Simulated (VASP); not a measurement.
Set up this calculation in VASP 6.6.1, as the native input.

- Task: single point
- Functional: PBE
- Dispersion: D3(BJ)
- Potentials or basis: VASP PAW PBE potentials, release 64 (Tl_d, Cl)
- Cutoff: 520 eV
- k mesh: 8 × 8 × 8
- Occupations: gaussian, width 0.05 eV
- Spin: no spin polarisation
- Dipole correction: no
- Further INCAR settings: ALGO = Normal; EDIFF = 1e-06; NBANDS = 17

The structure of TlCl lies in POSCAR:

```
TlCl
1.0
    3.8340000000      0.0000000000      0.0000000000
    0.0000000000      3.8340000000      0.0000000000
    0.0000000000      0.0000000000      3.8340000000
Tl Cl
1 1
Direct
    0.0000000000      0.0000000000      0.0000000000
    0.4905883172      0.4905883172      0.4905883172
```

The cell isn't the ideal one: all Cl atoms moved +0.062 Å, as atom 2 towards its neighbour atom 1 (Tl) at 3.320 Å.

One way to write it, as run:

INCAR

```
SYSTEM = TlCl
ALGO = Normal
EDIFF = 1E-6
ENCUT = 520
GGA = PE
ISIF = 2
ISMEAR = 0
IVDW = 12
LASPH = .True.
LCHARG = .False.
LREAL = .False.
LWAVE = .False.
NBANDS = 17
NELM = 80
PREC = Accurate
SIGMA = 0.05
```

KPOINTS

```
k-points
0
Gamma
  8 8 8
  0 0 0
```

Potentials or basis: VASP PAW PBE potentials, release 64 (Tl_d, Cl).

Command:

```bash
$ cat potpaw_PBE.64/Tl_d/POTCAR potpaw_PBE.64/Cl/POTCAR > POTCAR
$ mpirun -np 1 vasp_std > vasp.out
```

Results of the run:

| Item | Value |
| --- | --- |
| Pressure | 0.4 GPa |
| Largest force | 0.022 eV/Å |
| Band gap on the k mesh | 2.09 eV, direct |
| Dispersion energy per atom | -0.255 eV |

Caveat: spin-orbit coupling is left out, which as a rule narrows the gap of such compounds by several tenths of an eV.

Wall time 38 s on 1 thread of Intel(R) Xeon(R) Platinum 8488C (Sapphire Rapids) (shared host), peak memory 0.21 GiB.
